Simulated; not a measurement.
Wanted: the native input for a run.

```yaml
Task: single point
Functional: HSE06 form with a typed share of exact exchange
Potentials_or_basis: built-in PAW
Cutoff: "420 eV (not typed: the program's choice for these potentials)"
k_mesh: 4 × 4 × 4
Occupations: fermi-dirac, width 0.05 eV
Spin: no spin polarisation
Screening_1/Å: 0.2
Share_of_exact_exchange: 0.05
```

YSe:

```
Y Se
1.0
     0.00000    2.85150    2.85150
     2.85150    0.00000    2.85150
     2.85150    2.85150    0.00000
Y Se
1 1
Direct
  0.50000 0.50000 0.50000
  0.00000 0.00000 0.00000
```

These files were run (other wordings do the same):

input

```
crystal:
  lattice:
    - [0.0, 2.8515, 2.8515]
    - [2.8515, 0.0, 2.8515]
    - [2.8515, 2.8515, 0.0]
  atoms:
    - { symbol: "Y", position: [0.5, 0.5, 0.5] }
    - { symbol: Se, position: [0.0, 0.0, 0.0] }
hamiltonian:
  xc: { exchange: pbe, correlation: pbe, exx: { coeff: 0.05, omega: 0.2 } }
  pseudopotentials: { kind: paw }
kpoints:
  mp_grid: { grid: [4, 4, 4] }
scf:
  occupations: { method: fermi_dirac, width: 0.05 }
output:
  forces: true
  stress: true
  eigenvalues: true
```

Results of the run:

```json
{"Pressure": "2.7 GPa", "Band gap on the k mesh": "none (metal or under the smearing width)"}
```

Caveat: the k mesh is coarse (spacing up to 0.48 Å⁻¹), so the values aren't converged, least of all with exact exchange; the PAW data sets come from PBE, with cores solved anew for the run's functional, which leaves a small shift of forces and pressure; the thresholds are loose for stress.

It took 5.5 s on 1 × NVIDIA H100 80GB HBM3 with 2 threads of AMD EPYC 7R13 Processor (Zen 3), on a shared host, peak memory 1.7 GiB.
